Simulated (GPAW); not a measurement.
Crystal: Cr3GaN.

```
Ga Cr N
1.0
     3.82920    0.00000    0.00000
     0.00000    3.82920    0.00000
     0.00000    0.00000    3.82920
Ga Cr N
1 3 1
Direct
  0.00000 0.00000 0.00000
  0.50000 0.50000 0.00000
  0.00000 0.50000 0.50000
  0.50000 0.00000 0.50000
  0.50000 0.50000 0.50000
```

The cell comes from a database or a generator and needn't be the stable form of this composition.

Base run:

* Program: GPAW 26.7.0
* Functional: PBEsol
* Potentials or basis: PAW data sets generated in the run's folder for this functional
* Cutoff: 800 eV
* Basis: pw
* k mesh: 7 × 7 × 7
* Occupations: fermi-dirac, width 0.05 eV
* Spin: collinear spin, ferromagnetic start
* Starting moments: [0.0, 3.0, 3.0, 3.0, 0.0] μB
* Hubbard terms: Cr d U = 1 eV

Its results: pressure 8.3 GPa; net moment 6.02 μB per cell; site moments Ga -0.11; Cr +1.94; N -0.08 μB.

Task: The run is repeated on the same cell with these changes: hubbard terms from Cr d U = 1 eV to Cr d U = 3 eV. What comes out?

Result: Pressure 41.2 GPa; net moment 9.97 μB per cell; site moments Ga -0.26; Cr +3.21; N -0.12 μB.

Caveats: only a ferromagnetic start was run, and an antiferromagnetic order may lie lower in energy; the pressure on the cell as given is tens of GPa (some runs).

Not every run made on this cell is shown here.

Time and hardware: of two timed runs behind this (PBEsol+U band structure; inputs of 5 atoms), the shorter needed 4.2 min of wall time and the longer 5.6 min, on one thread of AMD EPYC 7R43 (Zen 3). The hosts were shared with other jobs, which can slow a run.
